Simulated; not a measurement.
Input of a run:

Contents of input.yaml:

```yaml
crystal:
  lattice:
    - [3.2478306547, 0.0, 0.0]
    - [-1.6239153274, 2.8127038542, 0.0]
    - [0.0, 0.0, 22.77338267]
  atoms:
    - { symbol: W, position: [0.3333333333, 0.6666666667, 0.4513228] }
    - { symbol: W, position: [0.0, 0.0, 0.15054715] }
    - { symbol: Se, position: [0.0, 0.0, 0.37720394] }
    - { symbol: Se, position: [0.0, 0.0, 0.52538137] }
    - { symbol: S, position: [0.3333333333, 0.6666666667, 0.21810246] }
    - { symbol: S, position: [0.3333333333, 0.6666666667, 0.08304627] }
hamiltonian:
  xc: lda
  pseudopotentials: { kind: paw }
kpoints:
  mp_grid: { grid: [9, 9, 2] }
  band_path:
    path:
      - [[0.0, 0.0, 0.0], [0.5, 0.0, 0.0], [0.3333333333, 0.3333333333, 0.0], [0.0, 0.0, 0.0], [0.0, 0.0, 0.5], [0.5, 0.0, 0.5], [0.3333333333, 0.3333333333, 0.5], [0.0, 0.0, 0.5]]
      - [[0.5, 0.0, 0.5], [0.5, 0.0, 0.0]]
      - [[0.3333333333, 0.3333333333, 0.0], [0.3333333333, 0.3333333333, 0.5]]
    npoints: 14
scf:
  occupations: { method: fermi_dirac, width: 0.05 }
  n_extra_bands: 15
output:
  forces: true
  stress: true
  eigenvalues: true
  fatbands: true
```

Potentials or basis: built-in PAW.

Run with:

```console
$ dft run input.yaml --threads 2 --pin off --max-ram 5632MiB --backend cpu --events-out ev --progress --plain --runs-dir out
```

Task: Estimate the band gap along the path.

Result: 0.79 eV, direct.

Task: What does it give for the largest force?

Result: 0.398 eV/Å.

Task: What does it give for the band gap on the k mesh?

Result: 0.79 eV, direct.

Levels at the corners of the path, in eV from the valence-band top:
```csv
point,band 32,band 33,band 34,band 35,band 36,band 37,band 38,band 39,band 40,band 41
Γ,-2.06,-1.09,-1.09,-0.65,-0.22,2.05,2.05,2.32,2.32,3.11
M,-2.26,-2.09,-1.51,-1.01,-0.74,1.84,2.31,2.60,2.85,3.21
K,-3.38,-2.79,-2.42,-0.74,0.00,0.79,1.79,2.56,2.90,3.21
Γ,-2.06,-1.09,-1.09,-0.65,-0.22,2.05,2.05,2.32,2.32,3.11
A,-2.06,-1.09,-1.09,-0.65,-0.22,2.05,2.05,2.32,2.32,3.11
L,-2.26,-2.09,-1.51,-1.01,-0.74,1.84,2.31,2.60,2.85,3.21
H,-3.38,-2.79,-2.42,-0.74,0.00,0.79,1.79,2.56,2.90,3.21
A,-2.06,-1.09,-1.09,-0.65,-0.22,2.05,2.05,2.32,2.32,3.11
L,-2.26,-2.09,-1.51,-1.01,-0.74,1.84,2.31,2.60,2.85,3.21
M,-2.26,-2.09,-1.51,-1.01,-0.74,1.84,2.31,2.60,2.85,3.21
K,-3.38,-2.79,-2.42,-0.74,0.00,0.79,1.79,2.56,2.90,3.21
H,-3.38,-2.79,-2.42,-0.74,0.00,0.79,1.79,2.56,2.90,3.21
```

Caveat: spin-orbit coupling is left out, which moves the levels of the heavy elements; the PAW data sets come from PBE, with cores solved anew for the run's functional, which leaves a small shift of forces and pressure. Expect the measured gap to be larger: semilocal functionals such as LDA lack the derivative discontinuity.

Time and hardware: a run of the LDA band structure behind this (6 atoms in its input) took 72 s of wall time on 2 threads of AMD EPYC 7R13 (Zen 3), with a peak memory of 0.94 GiB. The host was shared with other jobs. The program was a development build.
